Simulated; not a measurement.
Crystal: Ta2N.

```xyz
3
Lattice="3.1129 0.0000 0.0000 -1.5564 2.6958 0.0000 0.0000 0.0000 4.8698" Properties=species:S:1:pos:R:3 pbc="T T T"
Ta    0.0000    1.7972    1.2404
Ta    1.5564    0.8986    3.6294
N     0.0000    0.0000    0.0000
```

The cell comes from a database or a generator and needn't be the stable form of this composition.

Base run:

```yaml
Program: an electronic-structure code
Functional: PBEsol
Potentials_or_basis: all-electron LAPW, scalar-relativistic
Cutoff: 337 eV (chosen from the basis error)
Basis_error_allowed: 0.002 eV/atom
k_mesh: 10 × 10 × 6
Occupations: fermi-dirac, width 0.05 eV
Spin: no spin polarisation
```

Its results: pressure -9.1 GPa; largest force 0.296 eV/Å.

Question: After a change of settings the same cell gave: pressure -1.2 GPa; largest force 0.012 eV/Å. Which change was it?
A. functional from PBEsol to PBE
B. basis error allowed from 0.002 eV/atom to 0.001 eV/atom
C. functional from PBEsol to r2SCAN
D. functional from PBEsol to LDA

Answer: A.

PBE binds less tightly than PBEsol, so the same cell stands under more pressure.

Cost: 5 timed runs behind this (inputs of 3 atoms) took 17 to 47 s of wall time each (median 43 s), on 2 threads of Arm Neoverse V1 or Intel Xeon 6975P-C (Granite Rapids). Of these: PBEsol single point, 17 s; r2SCAN band structure, 47 s. This isn't a like-for-like benchmark. The hosts were shared with other jobs. The program was a development build.
